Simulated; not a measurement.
# BiO: the effect of functional

BiO:

```
Bi O
1.0
     1.97287    1.13904    3.08013
    -1.97287    1.13904    3.08013
     0.00000   -2.27807    3.08013
Bi O
1 1
Direct
  0.00727 0.00727 0.00727
  0.26773 0.26773 0.26773
```

The cell comes from a database or a generator and needn't be the stable form of this composition.

The cell isn't the ideal one: volume scaled by 0.96.

Alike in all runs:

| Quantity | Value |
| --- | --- |
| Program | unnamed code |
| Task | single point |
| Potentials or basis | all-electron LAPW, scalar-relativistic |
| Cutoff | 304 eV (chosen from the basis error) |
| Basis error allowed | 0.001 eV/atom |
| k mesh | 8 × 8 × 8 |
| Occupations | fermi-dirac, width 0.05 eV |
| Spin | no spin polarisation |

```csv
functional,pressure (GPa),largest force (eV/Å)
LDA,-1.8,0.03
PBEsol,?,?
r2SCAN,1.5,0.04
```

Q: What does the run with functional PBEsol give?

A: Pressure 0.4 GPa; largest force 0.02 eV/Å.

Caveats: an odd number of electrons without spin polarisation forces a metal; a magnetic or distorted state may lie lower.

Wall times with 2 atoms in the input: LDA single point, 72 s; PBEsol single point, 80 s; r2SCAN single point, 90 s. They ran on one thread of Arm Neoverse N1. The times give a sense of scale, and aren't a controlled comparison. The hosts were shared, so the times are rough. The program was a development build.
